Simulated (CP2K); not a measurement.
ZrO2:

```
CELL_PARAMETERS angstrom
3.59610 0.00000 0.00000
0.00000 3.59610 0.00000
0.00000 0.00000 5.17700
ATOMIC_POSITIONS crystal
Zr 0.98932 0.99748 0.00593
Zr 0.48932 0.49748 0.50593
O 0.98932 0.49748 0.20893
O 0.98932 0.49748 0.70893
O 0.55340 0.01259 0.26734
O 0.48932 0.99748 0.80293
```

The cell isn't the ideal one: atom 5 moved 0.30 Å.

Program: CP2K 2026.2. Alike in all runs: task atomic charges; potentials or basis POTENTIAL_UZH Zr GTH-PBE-q12, O GTH-PBE-q6; DZVP-MOLOPT-PBE-GTH basis; no spin polarisation; cell atom 5 moved 0.30 Å; k mesh 7 × 7 × 5; smearing fermi-dirac 0.05 eV.

Order these runs on this cell by their pressure, lowest first.
A. level OLYP
B. level vdW-DF2; cutoff of the non-local correlation (Ry) 300
C. level r2SCAN
D. level LDA
E. level AM05

D (-1.2 GPa), E (3.2 GPa), C (5.8 GPa), A (7.7 GPa), B (19.8 GPa).

Caveats: the potentials were made for another functional, which shifts forces and pressure; the basis of atomic orbitals isn't converged, which shifts pressures, moduli and gaps.

Runs at the PBE level aren't shown here.

Time and hardware: 5 timed runs behind this (inputs of 6 atoms) took 2 to 4.7 min of wall time each (median 2.2 min), on one thread of Arm Neoverse V1. Launch command: `OMP_NUM_THREADS=1 cp2k.psmp -i zro2_charges.inp -o zro2_charges.out`. The hosts were shared with other jobs, which can slow a run.
